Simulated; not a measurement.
Crystal: Ti2CN.

```xyz
4
Lattice="1.5136 0.8739 4.9555 -1.5136 0.8739 4.9555 0.0000 -1.7478 4.9555" Properties=species:S:1:pos:R:3 pbc="T T T"
Ti    0.0000    0.0000    3.7280
Ti    0.0000    0.0000   11.1385
N     0.0000    0.0000    7.4333
C     0.0000    0.0000    0.0000
```

The cell comes from a database or a generator and needn't be the stable form of this composition.

Program: an electronic-structure code. Alike in all runs: task single point; potentials or basis built-in PAW; no spin polarisation; cell as given; k mesh 6 × 6 × 6; cutoff (eV) 500; smearing fermi-dirac 0.05 eV; the mesh is coarse, so values aren't converged.

**Question.** Order these runs on this cell by their pressure, lowest first.
A. level r2SCAN0 form with a typed share of exact exchange; share of exact exchange 0.5
B. level r2SCAN0 form with a typed share of exact exchange; share of exact exchange 0
C. level r2SCAN0 form with a typed share of exact exchange; share of exact exchange 0.35
D. level r2SCAN0 form with a typed share of exact exchange; share of exact exchange 0.15
E. level r2SCAN0; share of exact exchange 0.25

**Answer.** A (-12.0 GPa), C (-8.9 GPa), E (-6.8 GPa), D (-4.5 GPa), B (-0.9 GPa).

Caveats: all runs use coarse meshes; the PAW data sets come from PBE, with cores solved anew for the run's functional, which leaves a small shift of forces and pressure; the thresholds are loose for stress (some runs).

Cost: 5 timed runs behind this (inputs of 4 atoms) took 1.2 to 44 s of wall time each (median 29 s), on 2 threads of AMD EPYC 9R45 (Zen 5). Of these: r2SCAN0 single point, 29 s. Launch command: `dft run input.yaml --threads 2 --pin off --max-ram 5632MiB --backend cpu --events-out ev --progress --plain --runs-dir out`. The hosts were shared, so the times are rough. The program was a development build.
